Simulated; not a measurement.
# From YP to YSb

```xyz
2
Lattice="0.0000 2.8345 2.8345 2.8345 0.0000 2.8345 2.8345 2.8345 0.0000" Properties=species:S:1:pos:R:3 pbc="T T T"
Y     2.8345    2.8345    2.8345
P     0.0000    0.0000    0.0000
```

Computed with plane-wave PAW DFT: r2SCAN, 500 eV cutoff, 10×10×10 Γ-centred mesh, fermi-dirac occupations of width 0.100 eV. Spin: none. Single points at fixed atoms.

Now every P is replaced by Sb on the same fractional sites, and the cell goes from 22.77 to 28.13 Å³ an atom (a = 4.301 Å, b = 4.301 Å, c = 4.301 Å, α = 60.00°, β = 60.00°, γ = 60.00°; 10×10×10 Γ-centred mesh, fermi-dirac occupations of width 0.100 eV).

Problem. What changes?

Solution. The runs give:

```tsv
quantity	YP	YSb
pressure (GPa)	0.6	4.4
```

Mean Bader charges in e: P -1.86 becomes Sb -1.71; Y +1.86 → +1.71. Sb is less electronegative than P (Pauling 2.05 against 2.19), in the same group; its site ends 0.14 e more positive, as electronegativity suggests; the Y atoms balance it. Neither shows a clear gap on its mesh.

Origins: YP, a database entry at a slightly scaled volume; YSb, a known structure type with other elements put in, at an estimated volume. An invented cell need not be a known compound.

Caveats: atoms and cells are not relaxed; pressure is positive in compression; a dash marks a value that doesn't apply or isn't given.

Of two timed runs behind this (inputs of 2 atoms), the shorter needed 9.9 s of wall time and the longer 16 s, on one thread (processor not recorded). The program was a development build.
